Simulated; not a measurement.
CoAs$_{2}$: computed properties

Level of theory: DFT PBE, scalar-relativistic, plane waves, PAW.

Plane waves to 420 eV, a k mesh through Γ of 8×6×12 on the computed 6-atom cell and Gaussian smearing (0.10 eV); no spin polarisation.

The structure is relaxed at this level of theory with its symmetry kept. Whether it is the stable form of this composition wasn't checked.

```yaml
crystal:
  lattice:
    - [5.11344, 0.00000, 0.00000]
    - [0.00000, 5.89969, 0.00000]
    - [0.00000, 0.00000, 3.11767]
  atoms:
    - { symbol: Co, position: [0.50000, 0.50000, 0.50000] }
    - { symbol: Co, position: [0.00000, 0.00000, 0.00000] }
    - { symbol: As, position: [0.68814, 0.13608, 0.50000] }
    - { symbol: As, position: [0.31186, 0.86392, 0.50000] }
    - { symbol: As, position: [0.18814, 0.36392, 0.00000] }
    - { symbol: As, position: [0.81186, 0.63608, 0.00000] }
```

(1) Formation energy from the elements' standard states (uncorrected)?

(2) Density of states at the Fermi level?

(3) Löwdin character within 0.5 eV of the Fermi level?

(4) Bader charges (e)?

A ferromagnetic start lost its moments in a first run, so spin was left out; other magnetic orders weren't tried.

Results:

(1) -0.301 eV/atom.

(2) 1.93 states/eV per cell.

(3) Co 3d 65 %, As 4p 29 %.

(4) Co (2 in the cell) 0.08, As (4 in the cell) -0.04.

Cost: 1 run of about 3.7 core-minutes, on Arm Neoverse V1 (shared hosts).